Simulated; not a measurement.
A short bond in TiOs

```xyz
2
Lattice="3.0800 0.0000 0.0000 0.0000 3.0800 0.0000 0.0000 0.0000 3.0800" Properties=species:S:1:pos:R:3 pbc="T T T"
Ti    1.5400    1.5400    1.5400
Os    0.0000    0.0000    0.0000
```

The cell is entry 1537945 of the Crystallography Open Database, unrelaxed.

Its shortest bond, of 2.667 Å between atom 1 (Ti) and the nearest image of atom 2 (Os), is scaled by moving both atoms along it, with the cell held. The force apart is half the difference of the two atoms' forces along the bond; it holds the pull and push of their other neighbours too.

Level of theory: DFT with PBE, scalar-relativistic, in the program; a Γ-centred 10×10×10 k mesh, Fermi–Dirac smearing of 0.05 eV, no spin polarisation. LAPW: all electrons, basis error target 1 meV/atom; PAW: frozen-core files, cutoff 420 eV; crystal datasets: all electrons, by PAW datasets that the program makes for each cell.

Energies are extrapolated to zero smearing and count from the unscaled cell; pressure is positive in compression; gaps take the mesh and a band path. No temperature or zero-point motion is included.

Spin–orbit coupling is left out, which matters for the heavy atoms.

```json
{"bond (Å)": "2.667", "force apart (eV/Å)": "0.00", "P LAPW (GPa)": "3.30", "ΔE LAPW (eV/atom)": "0.000", "P PAW − LAPW (GPa)": "0.02", "ΔE PAW − LAPW (meV/atom)": "0.0", "force PAW − LAPW (eV/Å)": "0.000"}
{"bond (Å)": "2.187", "force apart (eV/Å)": "5.45", "P LAPW (GPa)": "24.8", "ΔE LAPW (eV/atom)": "0.534", "P PAW − LAPW (GPa)": "0.04", "ΔE PAW − LAPW (meV/atom)": "-0.6", "force PAW − LAPW (eV/Å)": "0.002"}
{"bond (Å)": "1.867", "force apart (eV/Å)": "14.14", "P LAPW (GPa)": "67.8", "ΔE LAPW (eV/atom)": "2.078", "P PAW − LAPW (GPa)": "-0.19", "ΔE PAW − LAPW (meV/atom)": "-3.7", "force PAW − LAPW (eV/Å)": "-0.086"}
{"bond (Å)": "1.707", "force apart (eV/Å)": "23.41", "P LAPW (GPa)": "?", "ΔE LAPW (eV/atom)": "3.513", "P PAW − LAPW (GPa)": "-0.80", "ΔE PAW − LAPW (meV/atom)": "-18.0", "force PAW − LAPW (eV/Å)": "-0.264"}
```

Q: Give the missing entry: row "1.707", column "P LAPW (GPa)".

A: 105.0.

Q: At the last bond length, how far do crystal datasets lie from LAPW in pressure and in the largest force component?

A: crystal datasets: 0.00 GPa, 0.001 eV/Å, on a LAPW pressure of 105.0 GPa.

Q: How do the Löwdin populations by LAPW change from the unscaled cell to the last row, on the two atoms of the bond?

A: Ti1 3s 1.97 → 1.93, Ti1 4s 0.85 → 0.78, Ti1 3p 5.99 → 5.95, Ti1 3d 2.93 → 3.25, Os2 5s 1.96 → 1.93, Os2 6s 0.96 → 1.01, Os2 5p 5.99 → 5.95, Os2 5d 7.07 → 7.04 electrons an atom. These are projections on the shells that the free atoms fill; 0.28 e a cell lies outside them at the start and 0.18 e at the end.

Run times: 9 timed runs behind this (inputs of 2 atoms) needed 2.5 s to 5.5 min of wall time each (median 24 s), on one thread of Arm Neoverse V1. Launch command: `dft run input.yaml --threads 1 --pin off --max-ram 2048MiB --backend cpu --events-out ev --progress --plain --runs-dir out`. The hosts were shared, so the times are rough. The program was a development build.
